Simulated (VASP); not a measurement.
# MgPd3 (Pm-3m) in VASP: a series of runs, part 2 of 3

VASP 6.6.1. The steps go on from the part before.

## 3. Relaxation of cell and atoms, PBE+D3(BJ)

Contents of INCAR:

```
PREC     = Accurate       # precision mode
ENCUT    = 600            # plane-wave cutoff, eV
EDIFF    = 1E-6           # SCF threshold, eV
ISMEAR   = 0              # smearing method
SIGMA    = 0.1            # smearing width, eV
LREAL    = F              # projectors in reciprocal space
LASPH    = T              # aspherical terms in the spheres
NELM     = 100            # most SCF steps
ALGO     = Normal         # electronic algorithm
ISIF     = 3              # what is computed and relaxed
LWAVE    = F              # write WAVECAR
LCHARG   = F              # write CHGCAR
GGA      = PE             # functional
IVDW     = 12             # dispersion correction
IBRION   = 2              # ionic algorithm
NSW      = 70             # ionic steps
EDIFFG   = -0.005         # ionic threshold
```

Contents of KPOINTS:

```
regular mesh
0
Gamma
  10 10 10
```

Contents of POSCAR:

```
MgPd3
1.0
    3.9699961708      0.0000000000      0.0000000000
    0.0000000000      3.9699961708      0.0000000000
    0.0000000000      0.0000000000      3.9699961708
Mg Pd
1 3
Direct
    0.0000000000      0.0000000000      0.0000000000
    0.0000000000      0.5000000000      0.5000000000
    0.5000000000      0.5000000000      0.0000000000
    0.5000000000      0.0000000000      0.5000000000
```

Potentials or basis: VASP PAW PBE potentials, release 64 (Mg, Pd).

The run is started by

```
cat potpaw_PBE.64/Mg/POTCAR potpaw_PBE.64/Pd/POTCAR > POTCAR
mpirun -np 1 vasp_std > vasp.out
```

OUTCAR:

```text
PREC = Accurate
   ENCUT = 600
   EDIFF = 1E-6
   ISMEAR = 0
   LREAL = F
   LASPH = T
   NELM = 100
   ISIF = 3
   GGA = PE
   IVDW = 12
   IBRION = 2
   NSW = 70
   EDIFFG = -0.005
 IVDW          = 12

 ion  position               nearest neighbor table
   1  0.000  0.000  0.000-   2 2.81   3 2.81   4 2.81   2 2.81   4 2.81   2 2.81   3 2.81   2 2.81
                             3 2.81   4 2.81   4 2.81   3 2.81
   2  0.000  0.500  0.500-   1 2.81   3 2.81   4 2.81   1 2.81   3 2.81   1 2.81   4 2.81   1 2.81
                             3 2.81   4 2.81   3 2.81   4 2.81
   3  0.500  0.500  0.000-   1 2.81   2 2.81   4 2.81   2 2.81   4 2.81   1 2.81   4 2.81   4 2.81
                             1 2.81   2 2.81   2 2.81   1 2.81
   4  0.500  0.000  0.500-   1 2.81   2 2.81   3 2.81   1 2.81   3 2.81   2 2.81   3 2.81   3 2.81
                             1 2.81   2 2.81   1 2.81   2 2.81

  LATTYP: Found a simple cubic cell.
 ALAT       =     3.9699961708

  Lattice vectors:

 A1 = (   3.9699961708,   0.0000000000,   0.0000000000)
 A2 = (   0.0000000000,   3.9699961708,   0.0000000000)
 A3 = (   0.0000000000,   0.0000000000,   3.9699961708)

Analysis of symmetry for initial positions (statically):
=====================================================================
 Subroutine PRICEL returns:
 Original cell was already a primitive cell.

 Routine SETGRP: Setting up the symmetry group for a
 simple cubic supercell.

 Subroutine GETGRP returns: Found 48 space group operations
 (whereof 48 operations were pure point group operations)
 out of a pool of 48 trial point group operations.

The static configuration has the point symmetry O_h .

Analysis of symmetry for dynamics (positions and initial velocities):
=====================================================================
 Subroutine PRICEL returns:
 Original cell was already a primitive cell.

 Routine SETGRP: Setting up the symmetry group for a
 simple cubic supercell.

 Subroutine GETGRP returns: Found 48 space group operations
 (whereof 48 operations were pure point group operations)
 out of a pool of 48 trial point group operations.

The dynamic configuration has the point symmetry O_h .

 Subroutine INISYM returns: Found 48 space group operations
[... 107 lines left out ...]
   ISIF   =      3    stress and relaxation
   ISYM   =      2    0-nonsym 1-usesym 2-fastsym
   POTIM  = 0.5000    time-step for ionic-motion
   TEBEG  =    0.0;   TEEND  =   0.0 temperature during run
   PSTRESS=    0.0 pullay stress
   NELECT =      32.0000    total number of electrons
   NUPDOWN=      -1.0000    fix difference up-down
   EMIN   =  10.00;   EMAX   =-10.00  energy-range for DOS
   EFERMI =   0.00;   METHOD = LEGACY
   ISMEAR =     0;   SIGMA  =   0.10  broadening in eV -4-tet -1-fermi 0-gaus
   EFERMI_NEDOS =   21; number of points for ismear=-14 and -15
   IALGO  =     38    algorithm
   IMIX   =      4    mixing-type and parameters
     AMIX     =   0.40;   BMIX     =  1.00
     AMIX_MAG =   1.60;   BMIX_MAG =  1.00
  volume/ion in A,a.u.               =      15.64       105.56
  Fermi-wavevector in a.u.,A,eV,Ry     =   1.309186  2.474003 23.319956  1.713968
  Thomas-Fermi vector in A             =   2.439802
   LORBIT       =      0    0 simple, 1 ext, 2 COOP (PROOUT), +10 PAW based schemes
   GGA     = PE    functional components
   LHFCALC =     F    Hartree Fock is set to
   AEXX    =    0.0000 exact exchange contribution
   IVDW    =    12    specifies the selected vdW correction
   LEPSILON=     F    determine dielectric tensor
   LRPA    =     F    only Hartree local field effects (RPA)
 conjugate gradient relaxation of ions
 non-spin polarized calculation
 Gauss-broadening in eV      SIGMA  =   0.10
  energy-cutoff  :      600.00
  volume of cell :       62.57
 maximum number of plane-waves:      2176
 NGX is ok and might be reduce to    32
   NGX = 15   NGY = 15   NGZ = 15

--------------------------------------- Ionic step        1  -------------------------------------------

 number of electron      32.0000009 magnetization

 Free energy of the ion-electron system (eV)
  ---------------------------------------------------
  ext. energy  EPLUGINS =         0.00000000
  ---------------------------------------------------
  free energy    TOTEN  =       -19.06958781 eV

  energy without entropy =      -19.05035925  energy(sigma->0) =      -19.05997353

------------------------ aborting loop because EDIFF is reached ----------------------------------------

 Edisp (eV)   -2.27027

 E8    (eV) :    -1.0009
[... 201 lines left out ...]
--------------------------------------- Ionic step        6  -------------------------------------------

 number of electron      32.0000010 magnetization

 Free energy of the ion-electron system (eV)
  ---------------------------------------------------
  ext. energy  EPLUGINS =         0.00000000
  ---------------------------------------------------
  free energy    TOTEN  =       -19.01402994 eV

  energy without entropy =      -18.99457701  energy(sigma->0) =      -19.00430348

 E-fermi :   8.3489     XC(G=0): -12.2800

 val. band max:        8.3465896783   @ k =   0.3000   0.2000   0.2000
 cond. band min:       8.3505131258   @ k =   0.1000   0.0000   0.0000
 fundamental gap:      0.0039234476
 Fermi energy:         8.3488958981

 k-point     1 :       0.0000    0.0000    0.0000
  band No.  band energies     occupation
      1       1.0152      2.00000
      2       3.0081      2.00000
      3       3.9303      2.00000
      4       3.9303      2.00000
      5       3.9303      2.00000
      6       4.0139      2.00000
[... 541 lines left out ...]
     19      12.6444      0.00000
     20      16.4722      0.00000

 [... further k-points ...]

------------------------ aborting loop because EDIFF is reached ----------------------------------------

 Edisp (eV)   -2.38596

 E8    (eV) :    -1.0528
[... 27 lines left out ...]
  FREE ENERGIE OF THE ION-ELECTRON SYSTEM (eV)
  ---------------------------------------------------
  free  energy   TOTEN  =       -21.3999914610 eV

  energy  without entropy=      -21.3805385368  energy(sigma->0) =      -21.39026500

 reached required accuracy - stopping structural energy minimisation
```

OSZICAR:

```text
N       E                     dE             d eps       ncg     rms          rms(c)
DAV:   1     0.203979858266E+03    0.20398E+03   -0.17438E+04  2240   0.170E+03
DAV:   2    -0.128621598435E+02   -0.21684E+03   -0.20479E+03  2392   0.332E+02
DAV:   3    -0.196858526837E+02   -0.68237E+01   -0.63174E+01  2588   0.571E+01
[... 46 lines left out ...]
DAV:   1    -0.190143439750E+02    0.15671E-02   -0.40563E-03  2252   0.619E-01    0.127E-01
DAV:   2    -0.190140579012E+02    0.28607E-03   -0.17744E-03  2280   0.376E-01    0.499E-02
DAV:   3    -0.190140274091E+02    0.30492E-04   -0.11165E-04  2280   0.975E-02    0.145E-02
DAV:   4    -0.190140297374E+02   -0.23283E-05   -0.62377E-06  2292   0.132E-02    0.188E-03
DAV:   5    -0.190140299376E+02   -0.20023E-06   -0.21803E-07  1168   0.333E-03
   6 F= -.21399991E+02 E0= -.21390265E+02  d E =-.991377E-05
```

CONTCAR:

```text
MgPd3
   1.00000000000000
     3.9073503710892505   -0.0000000000000000   -0.0000000000000000
    -0.0000000000000000    3.9073503710892501   -0.0000000000000000
     0.0000000000000000    0.0000000000000000    3.9073503710892505
  Mg              Pd
     1     3
Direct
     0.0000000000000000    0.0000000000000000    1.0000000000000000
     0.0000000000000000    0.5000000000000000    0.5000000000000000
     0.5000000000000000    0.5000000000000000    1.0000000000000000
     0.5000000000000000    0.0000000000000000    0.5000000000000000

  0.00000000E+00  0.00000000E+00  0.00000000E+00
  0.00000000E+00  0.00000000E+00  0.00000000E+00
  0.00000000E+00  0.00000000E+00  0.00000000E+00
  0.00000000E+00  0.00000000E+00  0.00000000E+00
```

It took 1.9 min on 1 thread of AMD EPYC 9R45 (Zen 5), shared host; peak memory 0.22 GiB.

What came out:

- Free energy: -21.4000 eV
- Relaxed volume: 14.91 Å³/atom
- Relaxed cell: a = 3.907 Å, b = 3.907 Å, c = 3.907 Å, α = 90.00°, β = 90.00°, γ = 90.00°
- Space group after relaxing (to 0.05 Å): Pm-3m (No. 221)
- Energy gained by relaxing: 15.0 meV/atom
- Ionic steps: 6
- Pressure after relaxing: 0.0 GPa
- Band gap on the k mesh: none (metal or under the smearing width)
- Dispersion energy per atom: -0.596 eV

The path:
| step | energy change (eV) | largest force (eV/Å) | pressure (GPa) | volume (Å³) |
| --- | --- | --- | --- | --- |
| 1 | 0.0000 | 0.0000 | -6.32 | 62.57 |
| 2 | -0.0064 | 0.0000 | 7.16 | 57.14 |
| 3 | -0.0601 | 0.0000 | -0.06 | 59.68 |
| 4 | -0.0601 | 0.0000 | 0.11 | 59.62 |
| 5 | -0.0601 | 0.0000 | -0.11 | 59.70 |
| 6 | -0.0601 | 0.0000 | 0.02 | 59.66 |

Final structure:
```yaml
crystal:
  lattice:
    - [3.90735, 0.00000, 0.00000]
    - [0.00000, 3.90735, 0.00000]
    - [0.00000, 0.00000, 3.90735]
  atoms:
    - { symbol: Mg, position: [0.00000, 0.00000, 0.00000] }
    - { symbol: Pd, position: [0.00000, 0.50000, 0.50000] }
    - { symbol: Pd, position: [0.50000, 0.50000, 0.00000] }
    - { symbol: Pd, position: [0.50000, 0.00000, 0.50000] }
```

Levels at points of the mesh, in eV from the Fermi level:
| k point | band 12 | band 13 | band 14 | band 15 | band 16 | band 17 | band 18 | band 19 | band 20 |
| --- | --- | --- | --- | --- | --- | --- | --- | --- | --- |
| (0.00, 0.00, 0.00) | -0.75 | -0.10 | 0.29 | 0.29 | 0.29 | 2.57 | 2.57 | 2.57 | 8.22 |
| (0.50, 0.00, 0.00) | -1.59 | -1.58 | -1.58 | -1.35 | -0.66 | 0.29 | 6.70 | 6.70 | 7.62 |
| (0.50, 0.50, 0.00) | -1.87 | -1.87 | -1.27 | -1.27 | -0.77 | 0.34 | 2.01 | 2.01 | 9.30 |
| (0.50, 0.50, 0.50) | -1.39 | -0.04 | -0.04 | -0.04 | 0.13 | 0.13 | 0.13 | 0.99 | 5.52 |

Caveat: pairwise dispersion overbinds metals, which lowers pressure and volume.

[end of part 2 of 3]
